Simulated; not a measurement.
## Ti₂O: a faulty run and its cure

Someone meant to compute Ti₂O with PBEsol, plane waves and PAW and wrote this input.

```yaml
crystal:
  lattice:
    - [2.9193980238, 0.0, 0.0]
    - [-1.4596990119, 2.5282728524, 0.0]
    - [0.0, 0.0, 4.713]
  atoms:
    - { symbol: Ti, position: [0.6666666667, 0.3333333333, 0.27874] }
    - { symbol: Ti, position: [0.3333333333, 0.6666666667, 0.72126], spin: 2.0 }
    - { symbol: O, position: [0.0, 0.0, 0.0] }
basis:
  ecutwfc: 420
kpoints:
  mp_grid: { grid: [18, 18, 10] }
hamiltonian:
  xc: pbesol
scf:
  occupations: { method: gaussian, width: 0.1 }
output:
  forces: true
  stress: true
  eigenvalues: true
  populations: true
magnetization:
  spin_polarized: false
```

Command:

```bash
dft run input.yaml --threads 1 --pin off --max-ram 2560MiB --backend cpu --events-out ev --progress --plain --runs-dir out
```

From the log:

```text
Error: inconsistent input (magnetization.spin_polarized): false but per-atom `spin:`, `per_species`, `initial_magnetization`, `magnetic_field`, or `spin_locking` is set
```

Problem. Name the fault and the cure.

Solution. The fault is starting moments without spin polarisation. Moments need two spin channels. The cure is the moments removed, as this run is meant to be without spin (a magnetic crystal would need spin polarisation switched on instead).

The change to the input:

```diff
 crystal:
   atoms:
-    - { symbol: Ti, position: [0.3333333333, 0.6666666667, 0.72126], spin: 2.0 }
+    - { symbol: Ti, position: [0.3333333333, 0.6666666667, 0.72126] }
-magnetization:
-  spin_polarized: false
```

The mended run converges, with a pressure of 4.43 GPa, a largest force of 1.329 eV/Å, no gap.

Time of the mended run: 28 s on 1 thread of Intel(R) Xeon(R) Processor @ 2.50GHz (Skylake/Cascade Lake), with other jobs on the host, peak memory 0.47 GiB.